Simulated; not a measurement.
The system is NiPt.

```
Pt Ni
1.0
     1.35360    0.78150    4.22965
    -1.35360    0.78150    4.22965
     0.00000   -1.56300    4.22965
Pt Ni
1 1
Direct
  0.50000 0.50000 0.50000
  0.00000 0.00000 0.00000
```

The cell comes from a database or a generator and needn't be the stable form of this composition.

Alike in all runs: program unnamed; functional PBEsol; potentials or basis built-in PAW; cutoff 420 eV (not typed: the program's choice for these potentials); k mesh 11 × 11 × 11; occupations fermi-dirac, width 0.05 eV.

Starts and where they ended:

```csv
start,free energy over the lowest (meV/atom),net moment (μB),site or absolute moments (μB),gap
"collinear spin, ferromagnetic start of up to 2.5 μB",0.0,1.03,Pt +0.25; Ni +0.83,none (metal or under the smearing width)
"collinear spin, ferromagnetic start of up to 1 μB",0.0,1.03,Pt +0.25; Ni +0.83,none (metal or under the smearing width)
"collinear spin, random start of up to 0.81 μB",0.0,1.03,Pt +0.25; Ni +0.83,none (metal or under the smearing width)
no spin polarisation,30.8,-,-,none (metal or under the smearing width)
```

Allowing spin polarisation gains 31 meV/atom. A still lower state may exist.

Run times: 4 timed runs behind this (PBEsol single point; inputs of 2 atoms) took 2.7 to 7.7 s of wall time each, on 2 threads of Arm Neoverse V2. Launch command: `dft run input.yaml --threads 2 --pin off --max-ram 5632MiB --backend cpu --events-out ev --progress --plain --runs-dir out`. The hosts were shared with other jobs. The program was a development build.
